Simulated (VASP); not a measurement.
Wanted: the native input for a VASP 6.6.1 run.

```
Task                   : relaxation of cell and atoms
Functional             : PBEsol
Potentials or basis    : VASP PAW PBE potentials, release 64 (Ga_d, P)
Cutoff                 : 600 eV
k mesh                 : 9 × 9 × 4
Occupations            : gaussian, width 0.02 eV
Spin                   : no spin polarisation
Dipole correction      : no
Further INCAR settings : ALGO = Normal; EDIFF = 1e-06; IBRION = 2; EDIFFG = -0.005; NSW = 100; ISIF = 3
```

The structure of GaP lies in POSCAR:

```
GaP
1.0
    3.8417188846      0.0000000000      0.0000000000
   -1.9208594423      3.3270261483      0.0000000000
    0.0000000000      0.0000000000      6.3329327300
Ga P
2 2
Direct
    0.6666666700      0.3333333300      0.5000544900
    0.3333333300      0.6666666700      0.0000544900
    0.6666666700      0.3333333300      0.8739455100
    0.3333333300      0.6666666700      0.3739455100
```

Measurements of this composition are mostly on another form, of space group No. 216.

These files were run (other wordings do the same):

INCAR

```
SYSTEM = GaP
PREC = Accurate
ENCUT = 600
EDIFF = 1E-6
ISMEAR = 0
SIGMA = 0.02
LREAL = .False.
LASPH = .True.
NELM = 100
ALGO = Normal
ISIF = 3
LWAVE = .False.
LCHARG = .False.
GGA = PS
IBRION = 2
NSW = 100
EDIFFG = -0.005
```

KPOINTS

```
regular mesh
0
Gamma
  9 9 4
  0 0 0
```

Potentials or basis: VASP PAW PBE potentials, release 64 (Ga_d, P).

Launch:

```bash
$ cat potpaw_PBE.64/Ga_d/POTCAR potpaw_PBE.64/P/POTCAR > POTCAR
$ mpirun -np 1 vasp_std > vasp.out
```

Results of the run:

The relaxed volume is 20.08 Å³/atom, the relaxed cell is a = 3.832 Å, b = 3.832 Å, c = 6.317 Å, α = 90.00°, β = 90.00°, γ = 120.00° and the space group after relaxing (to 0.05 Å) is P6_3mc (No. 186). The energy gained by relaxing is 0.3 meV/atom. The ionic steps are 6. The pressure after relaxing is 0.0 GPa. The band gap on the k mesh is 1.29 eV, direct.

Caveat: the PAW data sets were made with another functional, which shifts forces and pressure a little; an odd mesh through Γ misses points on the zone boundary, where band edges often lie.

Wall time 3.1 min on 1 thread of Intel(R) Xeon(R) Platinum 8488C (Sapphire Rapids) (shared host), peak memory 0.27 GiB.
